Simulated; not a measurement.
**Na3MgPCO7 — ¹⁷O NMR of the central transition**

Cell: an entry of the Crystallography Open Database (COD; perhaps a calculated or model structure) whose atoms were relaxed with PBE, the cell held.

Space group P2_1/m (No. 11); a = 5.1560, b = 6.6165, c = 8.8266 Å, β = 90.31°.

| site | Wyckoff | site symmetry | x | y | z |
| --- | --- | --- | --- | --- | --- |
| Na1 | 4f | 1 | 0.7488 | 0.9943 | 0.2651 |
| Na5 | 2e | m | 0.7630 | 0.2500 | 0.9184 |
| Mg | 2e | m | 0.7822 | 0.7500 | 0.6466 |
| P | 2e | m | 0.7074 | 0.2500 | 0.5852 |
| C | 2e | m | 0.7299 | 0.7500 | 0.9369 |
| O13 | 2e | m | 0.9574 | 0.7500 | 0.8747 |
| O15 | 2e | m | 0.5267 | 0.7500 | 0.8492 |
| O17 | 2e | m | 0.7063 | 0.7500 | 0.0822 |
| O19 | 4f | 1 | 0.7793 | 0.4383 | 0.6820 |
| O23 | 2e | m | 0.8503 | 0.2500 | 0.4317 |
| O25 | 2e | m | 0.5909 | 0.7500 | 0.4462 |

One atom of each set is listed.

Level of theory: DFT, PBE, plane waves and PAW, scalar-relativistic, 420 eV cutoff, Γ-centred 4×3×3 k-points, Fermi–Dirac smearing 0.02 eV.

¹⁷O has I = 5/2 and Q = -25.58 mb (Pyykkö 2018); at 21.1 T its Larmor frequency is ν₀ = 121.8 MHz. Only the quadrupole interaction is simulated: positions count from each site's isotropic chemical shift, and J coupling is left out, as are shift anisotropy and dipolar coupling, which fast spinning averages.

Q: Simulate the second-order pattern (fast magic-angle spinning, Gaussian broadening 0.07 kHz) of site O23 (1 P at 1.55 Å, 1 Mg at 2.02 Å; also 2 Na at 2.30 Å, 1 Mg at 3.33 Å).

A: The calculation gives C_Q = -5.52 MHz and η = 0.09, so ν_Q = 0.828 MHz and the centre of gravity lies at -12.4 ppm (-1.51 kHz).

| offset (kHz) | height |
| --- | --- |
| -3.929 | 0 |
| -3.835 | 0 |
| -3.740 | 4 |
| -3.645 | 5 |
| -3.550 | 5 |
| -3.455 | 5 |
| -3.361 | 5 |
| -3.266 | 6 |
| -3.171 | 6 |
| -3.076 | 6 |
| -2.981 | 6 |
| -2.887 | 6 |
| -2.792 | 6 |
| -2.697 | 6 |
| -2.602 | 7 |
| -2.507 | 9 |
| -2.413 | 42 |
| -2.318 | 75 |
| -2.223 | 74 |
| -2.128 | 53 |
| -2.033 | 46 |
| -1.939 | 42 |
| -1.844 | 40 |
| -1.749 | 39 |
| -1.654 | 38 |
| -1.559 | 38 |
| -1.465 | 38 |
| -1.370 | 39 |
| -1.275 | 39 |
| -1.180 | 41 |
| -1.086 | 43 |
| -0.991 | 46 |
| -0.896 | 51 |
| -0.801 | 60 |
| -0.706 | 80 |
| -0.612 | 100 |
| -0.517 | 70 |
| -0.422 | 18 |
| -0.327 | 0 |
| -0.232 | 0 |

At O23 V_zz points along the shorter of its two bonds, to P (within 3°).

Cost: the run behind this (26 atoms in its input) needed 3.1 min of wall time on one thread of Arm Neoverse V1, with a peak memory of 0.79 GiB. The command was `dft run input.yaml --threads 1 --pin off --max-ram 3072MiB --backend cpu --events-out ev --progress --plain --runs-dir out`. The host was shared with other jobs. The program was a development build.
